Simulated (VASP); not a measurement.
Set up this calculation in VASP 6.6.1, as the native input.

- Task: relaxation of cell and atoms
- Functional: optB88-vdW
- Potentials or basis: VASP PAW PBE potentials, release 64 (Ta_pv, F)
- Cutoff: 600 eV
- k mesh: 5 × 5 × 5
- Occupations: fermi-dirac, width 0.05 eV
- Spin: no spin polarisation
- Further INCAR settings: ALGO = Normal; EDIFF = 1e-06; IBRION = 2; EDIFFG = -0.005; NSW = 60; ISIF = 3

The structure of TaF3 lies in POSCAR:

```
TaF3
1.0
    3.9012000000      0.0000000000      0.0000000000
    0.0000000000      3.9012000000      0.0000000000
    0.0000000000      0.0000000000      3.9012000000
Ta F
1 3
Direct
    0.0000000000      0.0000000000      0.0000000000
    0.0000000000      0.0000000000      0.5000000000
    0.0000000000      0.5000000000      0.0000000000
    0.5000000000      0.0000000000      0.0000000000
```

One way to write it, as run:

INCAR

```
SYSTEM = TaF3
PREC = Accurate
ENCUT = 600
EDIFF = 1E-6
ISMEAR = -1
SIGMA = 0.05
LREAL = .FALSE.
LASPH = .TRUE.
NELM = 60
ALGO = Normal
ISIF = 3
LWAVE = .FALSE.
LCHARG = .FALSE.
GGA = BO
LUSE_VDW = .TRUE.
AGGAC = 0.0
PARAM1 = 0.1833333333
PARAM2 = 0.22
IBRION = 2
NSW = 60
EDIFFG = -0.005
```

KPOINTS

```
regular mesh
0
G
  5 5 5
  0 0 0
```

Potentials or basis: VASP PAW PBE potentials, release 64 (Ta_pv, F).

The run is started by

```sh
$ cat potpaw_PBE.64/Ta_pv/POTCAR potpaw_PBE.64/F/POTCAR > POTCAR
$ mpirun -np 1 vasp_std > vasp.out
```

It gave:

```
Relaxed volume                         : 17.42 Å³/atom
Relaxed cell                           : a = 4.115 Å, b = 4.115 Å, c = 4.115 Å, α = 90.00°, β = 90.00°, γ = 90.00°
Space group after relaxing (to 0.05 Å) : Pm-3m (No. 221)
Energy gained by relaxing              : 173.6 meV/atom
Ionic steps                            : 4
Pressure after relaxing                : 0.0 GPa
Band gap on the k mesh                 : none (metal or under the smearing width)
```

Caveat: the volume moved by over 15 % at a fixed basis, so the end points are rough; the PAW data sets were made with another functional, which shifts forces and pressure a little.

Run time: 91 s on 1 thread of AMD EPYC 9R45 (Zen 5) (shared host), peak memory 0.36 GiB.
